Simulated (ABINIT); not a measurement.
# TlCl (Pm-3m) in ABINIT: a series of runs

The runs below take TlCl through single point, with LDA, PBEsol, revPBE.

All numbers are computed with ABINIT 10.8.3 (patched build); they aren't measurements. Logs are shortened: lines on timing, memory, paths and dates and some standing lists are left out, and cuts for length are marked. The log counts tension as positive stress, the text compression.

**1. Starting point**

It takes space group Pm-3m (No. 221, cubic). Conventional cell: a = 3.834 Å, b = 3.834 Å, c = 3.834 Å, α = 90.00°, β = 90.00°, γ = 90.00°. Tl (site symmetry m-3m) has 8 Cl at 3.32 Å as nearest neighbours. Cl (site symmetry m-3m) has 8 Tl at 3.32 Å as nearest neighbours.

**2. Single point, LDA**

run.abi

```
# Pseudopotentials
pp_dirpath "./"
pseudos "Tl.upf, Cl.upf"

# Structure
acell 3.834 3.834 3.834 Angstrom
rprim
     1.0000000000     0.0000000000     0.0000000000
     0.0000000000     1.0000000000     0.0000000000
     0.0000000000     0.0000000000     1.0000000000
ntypat 2
znucl 81 17
natom 2
typat 1 2
xcart
     0.0000000000     0.0000000000     0.0000000000
     1.9170000000     1.9170000000     1.9170000000 Angstrom

# Plane-wave basis
ecut 707.496042 eV

# k points
kptopt 1
ngkpt 5 5 5
nshiftk 1
shiftk 0.0 0.0 0.0

# Exchange and correlation
ixc 7

# Bands and occupations
nband 14
occopt 3
tsmear 0.05 eV

# SCF cycle
nstep 100
tolvrs 1.0e-10

# Output
iomode 3
prtwf 0
prtden 0
prteig 0
prtebands 0
enunit 1
```

Potentials or basis: PseudoDojo NC SR LDA v0.4.1 standard.

Started as:

```console
$ abinit run.abi > log 2>&1
```

run.abo:

```text
.Version 10.8.3 of ABINIT
 Symmetries : space group Pm -3 m (#221); Bravais cP (primitive cubic)
================================================================================
 Values of the parameters that define the memory need of the present run
     intxc =       0    ionmov =       0      iscf =       7    lmnmax =       6
     lnmax =       6     mgfft =      36  mpssoang =       3    mqgrid =    3001
     natom =       2  nloc_mem =       1    nspden =       1   nspinor =       1
    nsppol =       1      nsym =      48    n1xccc =    2501    ntypat =       2
    occopt =       3   xclevel =       1
       mpw =        2425          nfft =       46656          nkpt =          10
================================================================================
================================================================================

--------------------------------------------------------------------------------
------------- Echo of variables that govern the present computation ------------
--------------------------------------------------------------------------------
 -outvars: echo values of preprocessed input variables --------
            acell      7.2452099667E+00  7.2452099667E+00  7.2452099667E+00 Bohr
              amu      2.04383300E+02  3.54527000E+01
             ecut      2.60000000E+01 Hartree
           enunit           1
              ixc           7
         kptrlatt        5    0    0      0    5    0      0    0    5
          kptrlen      3.62260498E+01
            natom           2
            nband          14
            ngfft          36      36      36
             nkpt          10
            nstep         100
             nsym          48
           ntypat           2
           occopt           3
           prtden           0
        prtebands           0
           prteig           0
            prtwf           0
          spgroup         221
           tolvrs      1.00000000E-10
           tsmear      1.83746611E-03 Hartree
            typat      1  2
           xangst      0.0000000000E+00  0.0000000000E+00  0.0000000000E+00
                       1.9170000000E+00  1.9170000000E+00  1.9170000000E+00
            xcart      0.0000000000E+00  0.0000000000E+00  0.0000000000E+00
                       3.6226049834E+00  3.6226049834E+00  3.6226049834E+00
             xred      0.0000000000E+00  0.0000000000E+00  0.0000000000E+00
                       5.0000000000E-01  5.0000000000E-01  5.0000000000E-01
            znucl       81.00000   17.00000

================================================================================

 chkinp: Checking input parameters for consistency.

================================================================================
== DATASET  1 ==================================================================

--- !DatasetInfo
iteration_state: {dtset: 1, }
dimensions: {natom: 2, nkpt: 10, mband: 14, nsppol: 1, nspinor: 1, nspden: 1, mpw: 2425, }
cutoff_energies: {ecut:  26.0, pawecutdg:  -1.0, }
electrons: {nelect:   2.00000000E+01, charge:   0.00000000E+00, occopt:   3.00000000E+00, tsmear:   1.83746611E-03, }
meta: {optdriver: 0, ionmov: 0, optcell: 0, iscf: 7, paral_kgb: 0, }
...

 Exchange-correlation functional for the present dataset will be:
  LDA: Perdew-Wang 92 LSD fit to Ceperley-Alder data - ixc=7
  J.P.Perdew and Y.Wang, PRB 45, 13244 (1992)

 Real(R)+Recip(G) space primitive vectors, cartesian coordinates (Bohr,Bohr^-1):
 R(1)=  7.2452100  0.0000000  0.0000000  G(1)=  0.1380222  0.0000000  0.0000000
 R(2)=  0.0000000  7.2452100  0.0000000  G(2)=  0.0000000  0.1380222  0.0000000
 R(3)=  0.0000000  0.0000000  7.2452100  G(3)=  0.0000000  0.0000000  0.1380222
 Unit cell volume ucvol=  3.8032330E+02 bohr^3
 Angles (23,13,12)=  9.00000000E+01  9.00000000E+01  9.00000000E+01 degrees

 getcut: wavevector=  0.0000  0.0000  0.0000  ngfft=  36  36  36
         ecut(hartree)=     26.000   => boxcut(ratio)=   2.16471

--- Pseudopotential description ------------------------------------------------
- pspini: atom type   1  psp file is ./Tl.upf
12 -1012 2 -1 1936                            pspcod,pspxc,lmax,lloc,mmax
     nproj     2     2     2

- pspini: atom type   2  psp file is ./Cl.upf
12 -1012 2 -1 1016                            pspcod,pspxc,lmax,lloc,mmax
     nproj     2     2     2

   9.20243453E+02                                ecore*ucvol(ha*bohr**3)
--------------------------------------------------------------------------------

================================================================================

--- !BeginCycle
iteration_state: {dtset: 1, }
solver: {iscf: 7, nstep: 100, nline: 4, wfoptalg: 0, }
tolerances: {tolvrs: 1.00E-10, }
...

     iter   Etot(hartree)      deltaE(h)  residm     vres2
 ETOT  1  -76.946233908438    -7.695E+01 1.971E-01 9.713E+01
 ETOT  2  -77.131338344900    -1.851E-01 4.395E-02 1.977E+01
 ETOT  3  -77.138512941078    -7.175E-03 1.302E-03 1.103E+00
 ETOT  4  -77.138592081663    -7.914E-05 8.071E-04 1.317E-01
 ETOT  5  -77.138630627510    -3.855E-05 1.575E-04 1.855E-02
 ETOT  6  -77.138633681910    -3.054E-06 2.128E-04 7.608E-05
 ETOT  7  -77.138633692410    -1.050E-08 7.403E-05 2.321E-06
 ETOT  8  -77.138633692883    -4.734E-10 5.373E-05 3.611E-08
 ETOT  9  -77.138633692891    -8.271E-12 6.842E-05 4.292E-10
 ETOT 10  -77.138633692893    -1.819E-12 1.343E-05 7.909E-13

 At SCF step   10       vres2   =  7.91E-13 < tolvrs=  1.00E-10 =>converged.

 Cartesian components of stress tensor (hartree/bohr^3)
  sigma(1 1)=  1.18638191E-04  sigma(3 2)=  0.00000000E+00
  sigma(2 2)=  1.18638191E-04  sigma(3 1)=  0.00000000E+00
  sigma(3 3)=  1.18638191E-04  sigma(2 1)=  0.00000000E+00

--- !ResultsGS
iteration_state: {dtset: 1, }
comment   : Summary of ground state results
lattice_vectors:
- [  7.2452100,   0.0000000,   0.0000000, ]
- [  0.0000000,   7.2452100,   0.0000000, ]
- [  0.0000000,   0.0000000,   7.2452100, ]
lattice_lengths: [   7.24521,    7.24521,    7.24521, ]
lattice_angles: [ 90.000,  90.000,  90.000, ] # degrees, (23, 13, 12)
lattice_volume:   3.8032330E+02
convergence: {deltae: -1.819E-12, res2:  7.909E-13, residm:  1.343E-05, diffor: null, }
etotal    :  -7.71386337E+01
entropy   :   0.00000000E+00
fermie    :   1.04438573E-01
cartesian_stress_tensor: # hartree/bohr^3
- [  1.18638191E-04,   0.00000000E+00,   0.00000000E+00, ]
- [  0.00000000E+00,   1.18638191E-04,   0.00000000E+00, ]
- [  0.00000000E+00,   0.00000000E+00,   1.18638191E-04, ]
pressure_GPa:  -3.4905E+00
xred      :
- [  0.0000E+00,   0.0000E+00,   0.0000E+00, Tl]
- [  5.0000E-01,   5.0000E-01,   5.0000E-01, Cl]
cartesian_forces: # hartree/bohr
- [ -0.00000000E+00,  -0.00000000E+00,  -0.00000000E+00, ]
- [ -0.00000000E+00,  -0.00000000E+00,  -0.00000000E+00, ]
force_length_stats: {min:   0.00000000E+00, max:   0.00000000E+00, mean:   0.00000000E+00, }
...

 Integrated electronic density in atomic spheres:
 ------------------------------------------------
 Atom  Sphere_radius  Integrated_density
    1        2.00000          9.35479543
    2        2.00000          4.97382578
================================================================================

 ----iterations are completed or convergence reached----

 Mean square residual over all n,k,spin=   16.861E-08; max=  13.429E-06
 reduced coordinates (array xred) for    2 atoms
       0.000000000000      0.000000000000      0.000000000000
       0.500000000000      0.500000000000      0.500000000000
 rms dE/dt=  0.0000E+00; max dE/dt=  0.0000E+00; dE/dt below (all hartree)
    1       0.000000000000      0.000000000000      0.000000000000
    2       0.000000000000      0.000000000000      0.000000000000

 cartesian coordinates (angstrom) at end:
    1      0.00000000000000     0.00000000000000     0.00000000000000
    2      1.91700000000000     1.91700000000000     1.91700000000000

 cartesian forces (hartree/bohr) at end:
    1     -0.00000000000000    -0.00000000000000    -0.00000000000000
    2     -0.00000000000000    -0.00000000000000    -0.00000000000000
 frms,max,avg= 0.0000000E+00 0.0000000E+00   0.000E+00  0.000E+00  0.000E+00 h/b

 cartesian forces (eV/Angstrom) at end:
    1     -0.00000000000000    -0.00000000000000    -0.00000000000000
    2     -0.00000000000000    -0.00000000000000    -0.00000000000000
 frms,max,avg= 0.0000000E+00 0.0000000E+00   0.000E+00  0.000E+00  0.000E+00 e/A
 length scales=  7.245209966730  7.245209966730  7.245209966730 bohr
              =  3.834000000000  3.834000000000  3.834000000000 angstroms
 Fermi (or HOMO) energy (eV) =   2.84192   Average Vxc (eV)=  -9.84749
 Eigenvalues (   eV  ) for nkpt=  10  k points:
 kpt#   1, nband= 14, wtk=  0.00800, kpt=  0.0000  0.0000  0.0000 (reduced coord)
 -11.90340   -8.08606   -8.08606   -7.83638   -7.83638   -7.83638   -2.92663    0.27340
   0.27340    0.27340    9.38261    9.39643    9.43149    9.43149
 prteigrs : prtvol=0 or 1, do not print more k-points.

--- !EnergyTerms
iteration_state     : {dtset: 1, }
comment             : Components of total free energy in Hartree
kinetic             :  3.68813025512010E+01
hartree             :  1.37776209999826E+01
xc                  : -2.33674831458086E+01
Ewald energy        : -5.27578359069187E+01
psp_core            :  2.41963472625616E+00
local_psp           : -4.58118154169367E+01
non_local_psp       : -8.28005750066872E+00
internal            : -7.71386336928930E+01
'-kT*entropy'       : -1.11917096505312E-14
total_energy        : -7.71386336928930E+01
total_energy_eV     : -2.09904915590455E+03
band_energy         : -3.91542806068268E+00
...

 Cartesian components of stress tensor (hartree/bohr^3)
  sigma(1 1)=  1.18638191E-04  sigma(3 2)=  0.00000000E+00
  sigma(2 2)=  1.18638191E-04  sigma(3 1)=  0.00000000E+00
  sigma(3 3)=  1.18638191E-04  sigma(2 1)=  0.00000000E+00

-Cartesian components of stress tensor (GPa)         [Pressure= -3.4905E+00 GPa]
- sigma(1 1)=  3.49045608E+00  sigma(3 2)=  0.00000000E+00
- sigma(2 2)=  3.49045608E+00  sigma(3 1)=  0.00000000E+00
- sigma(3 3)=  3.49045608E+00  sigma(2 1)=  0.00000000E+00

== END DATASET(S) ==============================================================
================================================================================

 -outvars: echo values of variables after computation  --------
            acell      7.2452099667E+00  7.2452099667E+00  7.2452099667E+00 Bohr
           etotal     -7.7138633693E+01
            fcart     -0.0000000000E+00 -0.0000000000E+00 -0.0000000000E+00
                      -0.0000000000E+00 -0.0000000000E+00 -0.0000000000E+00
           strten      1.1863819068E-04  1.1863819068E-04  1.1863819068E-04
                       0.0000000000E+00  0.0000000000E+00  0.0000000000E+00
           xangst      0.0000000000E+00  0.0000000000E+00  0.0000000000E+00
                       1.9170000000E+00  1.9170000000E+00  1.9170000000E+00
             xred      0.0000000000E+00  0.0000000000E+00  0.0000000000E+00
                       5.0000000000E-01  5.0000000000E-01  5.0000000000E-01
 Calculation completed.
```

Wall time 15 s (1 thread of Arm Neoverse V1, shared host); peak memory 0.06 GiB.

What came out:

```yaml
Free_energy: -2099.0492 eV
Pressure: -3.5 GPa
Band_gap_on_the_k_mesh: 2.74 eV, direct
Valence_electrons_inside_the_program's_atomic_spheres: Tl 9.35; Cl 4.97
```

Levels at points of the mesh, in eV from the valence-band top:
| k point | band 6 | band 7 | band 8 | band 9 | band 10 | band 11 | band 12 | band 13 | band 14 |
| --- | --- | --- | --- | --- | --- | --- | --- | --- | --- |
| (0.00, 0.00, 0.00) | -9.29 | -4.38 | -1.18 | -1.18 | -1.18 | 7.93 | 7.94 | 7.98 | 7.98 |

Caveat: spin-orbit coupling is left out, which as a rule narrows the gap of such compounds by several tenths of an eV; an odd mesh through Γ misses points on the zone boundary, where band edges often lie. As with any semilocal functional, this LDA gap is likely too small.

(Part 1 of 3 ends here.)
